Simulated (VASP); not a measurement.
# InAs (P6_3mc) in VASP: a series of runs

The runs below take InAs through relaxation of cell and atoms, relaxation of shape and atoms at fixed volume, with r2SCAN.

Program: VASP 6.6.1. These are calculated values, not measurements. Logs are shortened: lines on timing, memory, paths and dates and some standing lists are left out, and cuts for length are marked.

## 1. Starting point

Symmetry: P6_3mc, No. 186, hexagonal system. Conventional cell: a = 4.311 Å, b = 4.311 Å, c = 7.089 Å, α = 90.00°, β = 90.00°, γ = 120.00°. In (site symmetry 3m) is surrounded by 4 As at 2.64 to 2.65 Å. As (site symmetry 3m) has 4 In at 2.64 to 2.65 Å as nearest neighbours.

Measurements of this composition are mostly on another form, of space group No. 216.

## 2. Relaxation of cell and atoms, r2SCAN

File INCAR:

```
  PREC = Accurate
  ENCUT = 600
  EDIFF = 1E-6
  ISMEAR = 0
  SIGMA = 0.03
  LREAL = F
  LASPH = T
  NELM = 80
  ALGO = Normal
  ISIF = 3
  LWAVE = F
  LCHARG = F
  METAGGA = R2SCAN
  LMIXTAU = T
  IBRION = 2
  NSW = 90
  EDIFFG = -0.01
```

File KPOINTS:

```
regular mesh
0
Gamma
  9 9 5
```

File POSCAR:

```
InAs
1.0
    4.3113997005      0.0000000000      0.0000000000
   -2.1556998503      3.7337816665      0.0000000000
    0.0000000000      0.0000000000      7.0887855800
In As
2 2
Direct
    0.6666666700      0.3333333300      0.5005881400
    0.3333333300      0.6666666700      0.0005881400
    0.6666666700      0.3333333300      0.8749118600
    0.3333333300      0.6666666700      0.3749118600
```

Potentials or basis: VASP PAW PBE potentials, release 64 (In_d, As).

Started as:

```
$ cat potpaw_PBE.64/In_d/POTCAR potpaw_PBE.64/As/POTCAR > POTCAR
$ mpirun -np 1 vasp_std > vasp.out
```

OUTCAR:

```text
PREC = Accurate
   ENCUT = 600
   EDIFF = 1E-6
   ISMEAR = 0
   LREAL = F
   LASPH = T
   NELM = 80
   ISIF = 3
   METAGGA = R2SCAN
   IBRION = 2
   NSW = 90
   EDIFFG = -0.01

 ion  position               nearest neighbor table
   1  0.667  0.333  0.501-   4 2.64   4 2.64   4 2.64   3 2.65
   2  0.333  0.667  0.001-   3 2.64   3 2.64   3 2.64   4 2.65
   3  0.667  0.333  0.875-   2 2.64   2 2.64   2 2.64   1 2.65
   4  0.333  0.667  0.375-   1 2.64   1 2.64   1 2.64   2 2.65

  LATTYP: Found a hexagonal cell.
 ALAT       =     4.3113997005
 C/A-ratio  =     1.6441958697

  Lattice vectors:

 A1 = (   4.3113997005,   0.0000000000,   0.0000000000)
 A2 = (  -2.1556998503,   3.7337816665,   0.0000000000)
 A3 = (   0.0000000000,   0.0000000000,   7.0887855800)

Analysis of symmetry for initial positions (statically):
=====================================================================
 Subroutine PRICEL returns:
 Original cell was already a primitive cell.

 Routine SETGRP: Setting up the symmetry group for a
 hexagonal supercell.

 Subroutine GETGRP returns: Found 12 space group operations
 (whereof  6 operations were pure point group operations)
 out of a pool of 24 trial point group operations.

The static configuration has the point symmetry C_3v.
 The point group associated with its full space group is C_6v.

Analysis of symmetry for dynamics (positions and initial velocities):
=====================================================================
 Subroutine PRICEL returns:
 Original cell was already a primitive cell.

 Routine SETGRP: Setting up the symmetry group for a
 hexagonal supercell.

 Subroutine GETGRP returns: Found 12 space group operations
 (whereof  6 operations were pure point group operations)
 out of a pool of 24 trial point group operations.

The dynamic configuration has the point symmetry C_3v.
 The point group associated with its full space group is C_6v.

 Subroutine INISYM returns: Found 12 space group operations
 (whereof  6 operations are pure point group operations),
 and found     1 'primitive' translations

----------------------------------------------------------------------------------------

                                     Primitive cell

  volume of cell :     114.1140

  direct lattice vectors                    reciprocal lattice vectors
     4.311399700  0.000000000  0.000000000     0.231943236  0.133912490  0.000000000
    -2.155699850  3.733781667  0.000000000     0.000000000  0.267824980  0.000000000
     0.000000000  0.000000000  7.088785580     0.000000000  0.000000000  0.141067887

  length of vectors
     4.311399700  4.311399701  7.088785580     0.267824980  0.267824980  0.141067887

  position of ions in fractional coordinates (direct lattice)
     0.666666670  0.333333330  0.500588140
     0.333333330  0.666666670  0.000588140
     0.666666670  0.333333330  0.874911860
     0.333333330  0.666666670  0.374911860

  ion indices of the primitive-cell ions
   primitive index   ion index
                 1           1
                 2           2
                 3           3
                 4           4

----------------------------------------------------------------------------------------

 KPOINTS: regular mesh

Automatic generation of k-mesh.
 Grid dimensions read from file:
 generate k-points for:    9    9    5

 Generating k-lattice:

  Cartesian coordinates                     Fractional coordinates (reciprocal lattice)
[... 65 lines left out ...]
   NFREE  =      1    steps in history (QN), initial steepest desc. (CG)
   ISIF   =      3    stress and relaxation
   ISYM   =      2    0-nonsym 1-usesym 2-fastsym
   POTIM  = 0.5000    time-step for ionic-motion
   TEBEG  =    0.0;   TEEND  =   0.0 temperature during run
   PSTRESS=    0.0 pullay stress
   NELECT =      36.0000    total number of electrons
   NUPDOWN=      -1.0000    fix difference up-down
   EMIN   =  10.00;   EMAX   =-10.00  energy-range for DOS
   EFERMI =   0.00;   METHOD = LEGACY
   ISMEAR =     0;   SIGMA  =   0.03  broadening in eV -4-tet -1-fermi 0-gaus
   EFERMI_NEDOS =   21; number of points for ismear=-14 and -15
   IALGO  =     38    algorithm
   IMIX   =      4    mixing-type and parameters
     AMIX     =   0.40;   BMIX     =  1.00
     AMIX_MAG =   1.60;   BMIX_MAG =  1.00
  volume/ion in A,a.u.               =      28.53       192.52
  Fermi-wavevector in a.u.,A,eV,Ry     =   1.114455  2.106015 16.898580  1.242011
  Thomas-Fermi vector in A             =   2.251050
   LORBIT       =      0    0 simple, 1 ext, 2 COOP (PROOUT), +10 PAW based schemes
   METAGGA = R2SCAN    functional components
   LHFCALC =     F    Hartree Fock is set to
   AEXX    =    0.0000 exact exchange contribution
   IVDW    =     0    specifies the selected vdW correction
   LEPSILON=     F    determine dielectric tensor
   LRPA    =     F    only Hartree local field effects (RPA)
 conjugate gradient relaxation of ions
 non-spin polarized calculation
 Gauss-broadening in eV      SIGMA  =   0.03
  energy-cutoff  :      600.00
  volume of cell :      114.11
 maximum number of plane-waves:      3835
 NGX is ok and might be reduce to    36
   NGX = 17   NGY = 17   NGZ = 29

--------------------------------------- Ionic step        1  -------------------------------------------

 number of electron      35.9999994 magnetization

 Free energy of the ion-electron system (eV)
  ---------------------------------------------------
  ext. energy  EPLUGINS =         0.00000000
  ---------------------------------------------------
  free energy    TOTEN  =       -76.09464261 eV

  energy without entropy =      -76.09464123  energy(sigma->0) =      -76.09464192

------------------------ aborting loop because EDIFF is reached ----------------------------------------

  FORCE on cell =-STRESS in cart. coord.  units (eV):
  Direction    XX          YY          ZZ          XY          YZ          ZX
  --------------------------------------------------------------------------------------
  -------------------------------------------------------------------------------------
  Total       -0.0446737     -0.0446737     -0.0714799      0.0000000     -0.0000000      0.0000000
  in kB       -0.6272258     -0.6272258     -1.0035876      0.0000000     -0.0000000      0.0000000
  external PRESSURE =      -0.7526797 kB  Pullay stress =       0.0000000 kB

 VOLUME and BASIS-vectors are now :
 -----------------------------------------------------------------------------
  energy-cutoff  :      600.00
  volume of cell :      114.11
      direct lattice vectors                 reciprocal lattice vectors
     4.311399700  0.000000000  0.000000000     0.231943236  0.133912490  0.000000000
    -2.155699850  3.733781667  0.000000000     0.000000000  0.267824980  0.000000000
     0.000000000  0.000000000  7.088785580     0.000000000  0.000000000  0.141067887

 POSITION                                       TOTAL-FORCE (eV/Angst)
 -----------------------------------------------------------------------------------
      2.15570      1.24459      3.54856        -0.000000     -0.000000     -0.000430
     -0.00000      2.48919      0.00417         0.000000      0.000000     -0.000430
      2.15570      1.24459      6.20206         0.000000     -0.000000      0.000430
     -0.00000      2.48919      2.65767        -0.000000     -0.000000      0.000430
 -----------------------------------------------------------------------------------
    total drift:                               -0.000010      0.000006      0.000834

  FREE ENERGIE OF THE ION-ELECTRON SYSTEM (eV)
  ---------------------------------------------------
  free  energy   TOTEN  =       -76.0946426057 eV

  energy  without entropy=      -76.0946412281  energy(sigma->0) =      -76.09464192

--------------------------------------- Ionic step        2  -------------------------------------------

 number of electron      35.9999994 magnetization

 Free energy of the ion-electron system (eV)
  ---------------------------------------------------
  ext. energy  EPLUGINS =         0.00000000
  ---------------------------------------------------
  free energy    TOTEN  =       -76.09464476 eV

  energy without entropy =      -76.09464412  energy(sigma->0) =      -76.09464444

 E-fermi :   4.0989     XC(G=0):  -9.5135

 val. band max:        4.0282582348   @ k =   0.0000   0.0000   0.0000
 cond. band min:       4.1652714055   @ k =   0.0000   0.0000   0.0000
 fundamental gap:      0.1370131708
 Fermi energy:         4.0988668846

 k-point     1 :       0.0000    0.0000    0.0000
  band No.  band energies     occupation
      1     -10.9411      2.00000
      2     -10.8203      2.00000
      3     -10.8157      2.00000
      4     -10.8157      2.00000
      5     -10.7952      2.00000
      6     -10.7952      2.00000
[... 589 lines left out ...]
     21       7.7069      0.00000
     22       9.9793      0.00000

 [... further k-points ...]

------------------------ aborting loop because EDIFF is reached ----------------------------------------

  FORCE on cell =-STRESS in cart. coord.  units (eV):
  Direction    XX          YY          ZZ          XY          YZ          ZX
  --------------------------------------------------------------------------------------
  -------------------------------------------------------------------------------------
  Total        0.0374207      0.0374207      0.0379201     -0.0000000     -0.0000000      0.0000000
  in kB        0.5264118      0.5264118      0.5334377     -0.0000000     -0.0000000      0.0000000
  external PRESSURE =       0.5287538 kB  Pullay stress =       0.0000000 kB

 VOLUME and BASIS-vectors are now :
 -----------------------------------------------------------------------------
  energy-cutoff  :      600.00
  volume of cell :      113.89
      direct lattice vectors                 reciprocal lattice vectors
     4.309076740  0.000000000  0.000000000     0.232068274  0.133984680 -0.000000000
    -2.154538370  3.731769924 -0.000000000    -0.000000000  0.267969361  0.000000000
     0.000000000 -0.000000000  7.082674376    -0.000000000  0.000000000  0.141189605

 POSITION                                       TOTAL-FORCE (eV/Angst)
 -----------------------------------------------------------------------------------
      2.15454      1.24392      3.54548        -0.000000      0.000000     -0.002647
     -0.00000      2.48785      0.00414        -0.000000      0.000000     -0.002647
      2.15454      1.24392      6.19674         0.000000     -0.000000      0.002647
     -0.00000      2.48785      2.65540         0.000000     -0.000000      0.002647
 -----------------------------------------------------------------------------------
    total drift:                               -0.000010      0.000006     -0.001964

  FREE ENERGIE OF THE ION-ELECTRON SYSTEM (eV)
  ---------------------------------------------------
  free  energy   TOTEN  =       -76.0946447614 eV

  energy  without entropy=      -76.0946441217  energy(sigma->0) =      -76.09464444

 reached required accuracy - stopping structural energy minimisation
```

It took 4.8 min on 1 thread of Intel Xeon 6975P-C (Granite Rapids), shared host; peak memory 0.35 GiB.

What came out:

| Property | Result |
| --- | --- |
| Free energy | -76.0946 eV |
| Relaxed volume | 28.47 Å³/atom |
| Relaxed cell | a = 4.309 Å, b = 4.309 Å, c = 7.083 Å, α = 90.00°, β = 90.00°, γ = 120.00° |
| Space group after relaxing (to 0.05 Å) | P6_3mc (No. 186) |
| Energy gained by relaxing | 0.0 meV/atom |
| Ionic steps | 2 |
| Pressure after relaxing | 0.1 GPa |
| Band gap on the k mesh | 0.14 eV, direct |

Forces in eV/Å, atoms in the order of the input:
```
In   0.000  0.000 -0.003
In   0.000  0.000 -0.003
As   0.000  0.000  0.003
As   0.000  0.000  0.003
```

Final structure:
```
In As
1.0
     4.30908    0.00000    0.00000
    -2.15454    3.73177    0.00000
     0.00000    0.00000    7.08267
In As
2 2
Cartesian
  2.1545 1.2439 3.5455
  0.0000 2.4878 0.0041
  2.1545 1.2439 6.1967
  0.0000 2.4878 2.6554
```

Caveat: the PAW data sets were made with another functional, which shifts forces and pressure a little; spin-orbit coupling is left out, which moves the levels of the heavy elements. r2SCAN opens gaps a little over a GGA but as a rule still falls short of measured ones.

(Continued in part 2 of 3.)
